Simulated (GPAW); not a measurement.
Runs of GPAW 26.7.0 on ScF3. Symmetry: Pm-3m, No. 221, cubic system. The conventional cell has a = 4.012 Å, b = 4.012 Å, c = 4.012 Å, α = 90.00°, β = 90.00°, γ = 90.00°. Sc (site symmetry m-3m) is surrounded by 6 F at 2.01 Å. F (site symmetry 4/mmm) is surrounded by 2 Sc at 2.01 Å. 

| task | level | potentials or basis | U | cell | k mesh | cutoff (eV) | smearing | maxiter | band path | band points | k mesh for the Wannier functions | wannier start | other keys | mesh quality | gap on the mesh (eV) | pressure (GPa) | V0 of scaled cells (Å³/atom) | B0 (GPa) |
| --- | --- | --- | --- | --- | --- | --- | --- | --- | --- | --- | --- | --- | --- | --- | --- | --- | --- | --- |
| band structure | vdW-DF2 | GPAW PAW data sets (gpaw-data 1.2.1), pw | - | as given | 6 × 6 × 6 | 800 | fermi-dirac 0.05 eV | 150 | GXMGRX,MR | 60 | - | - | - | not flagged | 6.33 | - | - | - |
| equation of state | optPBE-vdW | GPAW PAW data sets (gpaw-data 1.2.1), pw | - | as given | 6 × 6 × 6 | 800 | fermi-dirac 0.05 eV | 150 | - | - | - | - | - | not flagged | - | - | 16.83 | (b) |
| single point | PBE | GPAW PAW data sets (gpaw-data 1.2.1), pw | - | as given | 6 × 6 × 6 | 700 | fermi-dirac 0.05 eV | 50 | - | - | - | - | several, not listed | not flagged | 6.33 | 2.9 | - | - |
| band structure | LDA+U | the program's PAW data sets (release 1.2.1) made for this functional, pw | Sc d U = 4.5 eV | as given | 6 × 6 × 6 | 800 | fermi-dirac 0.05 eV | 150 | GXMGRX,MR | 100 | - | - | - | not flagged | (c) | -0.3 | - | - |
| band structure | PBE | PAW data sets generated in the run's folder for this functional, pw | - | as given | 6 × 6 × 6 | 800 | fermi-dirac 0.05 eV | 150 | GXMGRX,MR | 100 | - | - | - | not flagged | 6.33 | 2.2 | - | - |
| equation of state | WC | PAW data sets generated in the run's folder for this functional, pw | - | as given | 6 × 6 × 6 | 800 | fermi-dirac 0.05 eV | 150 | - | - | - | - | - | not flagged | - | - | 16.34 | 96 |
| Wannier functions | LDA | the program's PAW data sets (release 1.2.1) made for this functional, pw | - | as given | 7 × 7 × 7 | 800 | fermi-dirac 0.05 eV | 50 | - | - | 5 × 5 × 5 | scdm | several, not listed | not flagged | 6.23 | -4.8 | - | - |
| equation of state | C09-vdW | GPAW PAW data sets (gpaw-data 1.2.1), pw | - | as given | 6 × 6 × 6 | 800 | fermi-dirac 0.05 eV | 150 | - | - | - | - | - | not flagged | - | - | (d) | 95 |
| phonons | PBE+D3(BJ) | GPAW PAW data sets (gpaw-data 1.2.1), newer versions, pw | - | atoms relaxed | 7 × 7 × 7 | 680 | fermi-dirac 0.05 eV | 150 | - | - | - | - | - | not flagged | (a) | 0.6 | - | - |

Alike in all rows: no spin polarisation.

**Question.** Estimate the missing entries.

**Answer.** (a) 6.35; (b) 90; (c) 7.47; (d) 16.38.

Caveats: the PAW data sets were made with another functional, which shifts forces and pressure a little (some runs); the cutoff is short for stress and forces, so pressures can be off by a GPa or more (some runs); an odd mesh through Γ misses points on the zone boundary, where band edges often lie (some runs); the LO-TO splitting is left out (some runs).

Time and hardware: 9 timed runs behind this took 27 s to 5.9 min of wall time each (median 3.7 min), on one thread of Arm Neoverse V1. For example: PBE single point (4 atoms), 27 s; vdW-DF2 band structure (4 atoms), 2.1 min; LDA+U band structure (4 atoms), 3 min; PBE+D3(BJ) phonon run, 3.7 min; C09-vdW equation of state (4 atoms), 4.4 min; WC equation of state (4 atoms), 4.5 min. The times give a sense of scale, and aren't a controlled comparison. The hosts were shared with other jobs, which can slow a run.
